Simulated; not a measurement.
Level of theory: DFT PBE, scalar-relativistic, plane waves, PAW. All cells share a 420 eV cutoff and Γ-centred k meshes spaced at most about 0.3 Å⁻¹ (about 0.25 or finer for metals, 2π included). No spin polarisation.

Each guess is relaxed in cell and atoms at zero pressure, on a coarse mesh first where it starts far from rest and then on a converged one. The steps can't lower the symmetry of the start, but it can rise. Energies are static (0 K, no zero-point motion).

Two unrelaxed guesses for BiBr3:

A.

Space group P6/mmm (No. 191). a = 5.030 Å, b = 5.030 Å, c = 7.530 Å, α = 90.00°, β = 90.00°, γ = 120.00°
```csv
atom,site,symmetry,x,y,z
Bi,1b,6/mmm,0.0000,0.0000,0.5000
Br,3g,mmm,0.5000,0.0000,0.5000
```

B.

Space group P4/mbm (No. 127). a = 7.750 Å, b = 7.750 Å, c = 4.882 Å, α = 90.00°, β = 90.00°, γ = 90.00°
| atom | site | symmetry | x | y | z |
| --- | --- | --- | --- | --- | --- |
| Bi | 2d | m.mm | 0.0000 | 0.5000 | 0.0000 |
| Br | 4h | m.2m | 0.2202 | 0.7202 | 0.5000 |
| Br | 2a | 4/m.. | 0.5000 | 0.5000 | 0.0000 |

Problem. Do they relax into the same structure? If not, which is lower?

Solution. No. B ends lower, by 0.33 eV/atom. A: P6/mmm at 41.2 Å³/atom → P6/mmm at 31.9 Å³/atom; B: P4/mbm at 36.7 Å³/atom → P4/mbm at 31.2 Å³/atom. Counting Br atoms around Bi (those within 1.25 times the shortest such distance or 1.15 times the sum of covalent radii; a plus sign parts nearer from farther groups), the end of A has Bi 6 and the end of B has Bi 4+4. End of A. Conventional cell: a = 6.278 Å, c = 3.735 Å. Bi has 6 Br at 3.14 Å and 2 Bi at 3.73 Å; around Br lie 4 Br at 3.14 Å, 2 Bi at 3.14 Å and 2 Br at 3.73 Å. End of B. Conventional cell: a = 7.276 Å, c = 4.707 Å. Bi is surrounded by 4 Br at 2.92 Å and 4 Br at 3.64 Å; Br on a site of symmetry m2m is surrounded by 2 Bi at 2.92 Å and 5 Br at 3.45–3.59 Å; Br on a site of symmetry 4/m is surrounded by 8 Br at 3.59 Å and 4 Bi at 3.64 Å.

Ends held by symmetry can be saddle points. Neither end is the lowest form computed: that has space group C2/m (No. 12), is reached from a cell as deposited in COD and lies 0.47 eV/atom below the better end. No dispersion correction is applied, so the spacing and binding between layers, chains or molecules are poorly described (P4/mbm), and this can change margins and order among such cells. Spin–orbit coupling, which can matter for Bi, is left out. Some candidate types were left out of the draw beforehand, so a known form may be missing.
